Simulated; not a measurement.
# GdSF (P4/nmm): a single-point run

The task is a single-point run on GdSF (P4/nmm). The structure is shown as the input types it.

Method: DFT r2SCAN, scalar-relativistic, plane waves, PAW.

1 further run of the same task is left out (it didn't finish).

## 1. Starting point

The structure is tetragonal, space group P4/nmm (No. 129). The conventional cell has a = 3.068 Å, b = 3.068 Å, c = 5.489 Å, α = 90.00°, β = 90.00°, γ = 90.00°. Around Gd (site symmetry 4mm) lie 4 F at 1.98 Å and 5 S at 2.27 to 2.29 Å. S (site symmetry 4mm) is surrounded by 5 Gd at 2.27 to 2.29 Å. F (site symmetry -4m2) is surrounded by 4 Gd at 1.98 Å.

As a file:

```xyz
6
Lattice="3.0680 0.0000 0.0000 0.0000 3.0680 0.0000 0.0000 0.0000 5.4890" Properties=species:S:1:pos:R:3 pbc="T T T"
Gd    1.5340    0.0000    1.2550
Gd    0.0000    1.5340    4.2340
S     1.5340    0.0000    3.5493
S     0.0000    1.5340    1.9397
F     0.0000    0.0000    0.0000
F     1.5340    1.5340    0.0000
```

## 2. Running it

File input.yaml:

```yaml
crystal:
  lattice:
    - [3.06803808, 0.0, 0.0]
    - [0.0, 3.06803808, 0.0]
    - [0.0, 0.0, 5.48898713]
  atoms:
    - { symbol: Gd, position: [0.5, 0.0, 0.2286341278], spin: 7.0 }
    - { symbol: Gd, position: [0.0, 0.5, 0.7713658722], spin: 7.0 }
    - { symbol: S, position: [0.5, 0.0, 0.6466153166] }
    - { symbol: S, position: [0.0, 0.5, 0.3533846834] }
    - { symbol: F, position: [0.0, 0.0, 0.0] }
    - { symbol: F, position: [0.5, 0.5, 0.0] }
basis:
  ecutwfc: 500
  ecutrho_ratio: 4
kpoints:
  mp_grid: { grid: [6, 6, 4] }
hamiltonian:
  xc: r2scan
scf:
  occupations: { method: gaussian, width: 0.05 }
  max_iter: 60
output:
  forces: true
  stress: true
magnetization:
  spin_polarized: true
```

Command:

```console
dft run input.yaml --threads 4 --pin off --max-ram 8192MiB --backend cpu --events-out ev --progress --plain --runs-dir out
```

What happens when this is run?

The run converged and reported no error, with warnings (stability check not made). It gives a pressure of 294 GPa and a largest force of 5.1 eV/Å, which is large; a structure far from rest gives such values too, whatever the setting.

The structure is squeezed far below its natural size. The shortest distance in the input is 1.98 Å, between atoms 1 (Gd) and 5 (F).

The cure: use the intended lattice or bond lengths.

Of two timed runs behind this (inputs of 6 atoms), the shorter took 8.2 s of wall time and the longer 41 s, on 4 threads of Intel Xeon Platinum 8488C (Sapphire Rapids). The hosts were shared, so the times are rough. The program was a development build.
